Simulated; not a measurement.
Cd2SeS:

```
Cd Se S
1.0
     4.29765    0.00000    0.00000
    -2.14883    3.72188    0.00000
     0.00000    0.00000    7.00787
Cd Se S
2 1 1
Direct
  0.33333 0.66667 0.00964
  0.00000 0.00000 0.49023
  0.33333 0.66667 0.62575
  0.00000 0.00000 0.12238
```

The cell comes from a database or a generator and needn't be the stable form of this composition.

* Program: an electronic-structure code
* Task: relaxation of cell and atoms
* Functional: r2SCAN
* Dispersion: D4
* Potentials or basis: built-in PAW
* Cutoff: 500 eV (not typed: the program's choice for these potentials)
* k mesh: 7 × 7 × 4
* Occupations: fermi-dirac, width 0.05 eV
* Spin: no spin polarisation

At the start: volume 28.02 Å³/atom.

How do energy, volume and symmetry change on relaxing?

It ends after 5 steps and the volume is 26.78 Å³/atom (-4.4 %); space group P3m1 (No. 156, to 0.05 Å).

The path:
```
step  energy change (eV)  largest force (eV/Å)  volume (Å³)
   1              0.0000                0.0262       112.09
   2             -0.0337                0.0988       105.41
   3             -0.0394                0.0071       107.26
   4             -0.0394                0.0009       107.13
   5             -0.0383                0.0009       107.13
```

Final structure:
```
CELL_PARAMETERS angstrom
4.23290 0.00000 0.00000
-2.11645 3.66580 0.00000
0.00000 0.00000 6.90386
ATOMIC_POSITIONS crystal
Cd 0.33333 0.66667 0.01067
Cd 0.00000 0.00000 0.48915
Se 0.33333 0.66667 0.62666
S 0.00000 0.00000 0.12152
```

Caveat: the plane-wave basis is chosen anew once the cell has moved, so the energies of steps on either side of that aren't comparable; the PAW data sets come from PBE, with cores solved anew for the run's functional, which leaves a small shift of forces and pressure.

The r2SCAN+D4 cell relaxation behind this (4 atoms in its input) took 17 s of wall time on 2 threads of AMD EPYC 9R45 (Zen 5), with a peak memory of 0.71 GiB. The command was `dft run input.yaml --threads 2 --pin off --max-ram 5632MiB --backend cpu --events-out ev --progress --plain --runs-dir out`. The host was shared, so the time is rough. The program was a development build.
